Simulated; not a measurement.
Runs of the program on Zr2S4N. The cell holds a slab with vacuum, 14 atoms: a = 7.260 Å, b = 7.260 Å, c = 22.016 Å, α = 90.00°, β = 90.00°, γ = 120.00°.

| level | gap on the mesh (eV) | largest force (eV/Å) | work function (eV) |
| --- | --- | --- | --- |
| PBE+D4 | 1.05 | 0.02 | 5.84 |
| PBE+D3(BJ) | 1.04 | 0.01 | 5.83 |
| PBE | 1.02 | - | (a) |
| PBE+D3(BJ)-ATM | 1.04 | 0.01 | 5.83 |

Alike in all rows: task relaxation of the atoms; potentials or basis built-in PAW; no spin polarisation; cell atoms relaxed from: N2 (upright) over a bridge site of the (0 0 1) slab of ZrS2, cut from the database cell, not relaxed; k mesh 4 × 4 × 1; cutoff (eV) 420; smearing fermi-dirac 0.05 eV.

**Question.** Estimate the missing entries.

**Answer.** (a) 5.87.

Caveats: without dispersion, layers of such crystals drift apart on relaxing, which shifts levels and gaps (some runs).

A k mesh can miss the band edges, and the runs leave out spin-orbit coupling on Zr.

Cost: 4 timed runs behind this (inputs of 14 atoms) took 90 s to 2 min of wall time each, on 4 threads of AMD EPYC 9R45 (Zen 5). The hosts were shared with other jobs. The program was a development build.
